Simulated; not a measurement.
**Does SrZrO3 in Pm-3m form from SrO and ZrO2?**

Plane-wave DFT with scalar-relativistic PAW potentials, cutoff 500 eV, Γ-centred meshes chosen by cell and gap, Gaussian smearing with energies taken to zero width. Every cell was relaxed (cell and atoms) in a run of its own, within the symmetry of its start. Functional: r2SCAN.

The ternary relaxed to Pm-3m, 5 atoms in the computed cell, a = 4.147 Å; sites (symmetry × multiplicity) Sr m-3m × 1, Zr m-3m × 1, O 4/mm.m × 3.

Total energies hold large constants for each element; a whole number of eV per atom of each element is taken off below, which cancels in a balanced reaction.

```tsv
compound	lowest structure computed	structures tried	V (Å³/atom)	gap on mesh (eV)	E (eV per formula unit, common shift removed)
SrZrO3	Pm-3m	1	14.27	3.90	-17.8127
SrO	Fm-3m	2	17.18	3.80	-6.0553
ZrO2	P2_1/c	12	11.81	4.16	-11.2279
```

Task: Balance the reaction and work out its energy at 0 K.

Result: The balance is SrO + ZrO2 → SrZrO3. ΔE = -0.529 eV per formula unit, -106 meV/atom, and the volume changes by 2.2 %. The ternary lies below these binaries, so it can form from them; whether it is stable also hangs on other ternaries and on other oxidation states, which this balance leaves out. Against the elements it is bound by 3.55 eV/atom, 33 times the size of this reaction energy: most of the binding is already in the binaries, and stability is decided by the small rest. A lower form of a binary that wasn't tried would raise the value, and a lower form of the ternary would lower it.

Cost: 5 timed runs behind this took 7.4 s to 5.3 min of wall time each (median 19 s), on 1 to 4 threads of various Arm Neoverse and Intel Xeon processors (where recorded). Launch command of the longest: `dft run input.yaml --threads 2 --pin off --max-ram 5120MiB --backend cpu --events-out ev --progress --plain --runs-dir out`. Some hosts were shared with other jobs. The program was a development build.
